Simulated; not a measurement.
Nb₂AlC: computed properties

Theory: DFT PBEsol, scalar-relativistic, plane waves, PAW.

Cutoff 420 eV; k points 12×12×4 on the computed 8-atom cell (Γ-centred); Gaussian smearing, width 0.10 eV; no spin polarisation.

The structure is relaxed at this level of theory with its symmetry kept. Whether it is the stable form of this composition wasn't checked.

```xyz
8
Lattice="3.0904 0.0000 0.0000 -1.5452 2.6764 0.0000 0.0000 0.0000 13.8512" Properties=species:S:1:pos:R:3 pbc="T T T"
Al    0.0000    1.7843   10.3884
Al    1.5452    0.8921    3.4628
Nb    0.0000    1.7843    1.2328
Nb    1.5452    0.8921    8.1583
Nb    1.5452    0.8921   12.6184
Nb    0.0000    1.7843    5.6928
C     0.0000    0.0000    0.0000
C     0.0000    0.0000    6.9256
```

* Space group: P6_3/mmc (No. 194)
* Volume per atom: 14.32 Å³
* Formation energy from the elements' standard states (uncorrected): -0.581 eV/atom
* Kohn–Sham band gap: none (metal)
* Density of states at the Fermi level: 3.54 states/eV per cell
* Löwdin character within 0.5 eV of the Fermi level: Nb 4d 84 %, Al 3p 7 %
* Bulk modulus: 186 GPa
* Its pressure derivative: 4.5
* Bader charges (e): Al (2 in the cell) -0.15, Nb (4 in the cell) 0.93, C (2 in the cell) -1.72

Run times: 9 of the runs behind this needed 0.39 to 54 s of wall time each (median 27 s), on 2 to 4 threads of AMD EPYC 7R43 (Zen 3) or Arm Neoverse V2 (where recorded). For example: PBEsol fixed-volume relaxation (4 runs), 26 to 29 s each on 2 threads; PBEsol single point, 54 s on 2 threads. This isn't a like-for-like benchmark. Some hosts were shared with other jobs. The program was a development build.
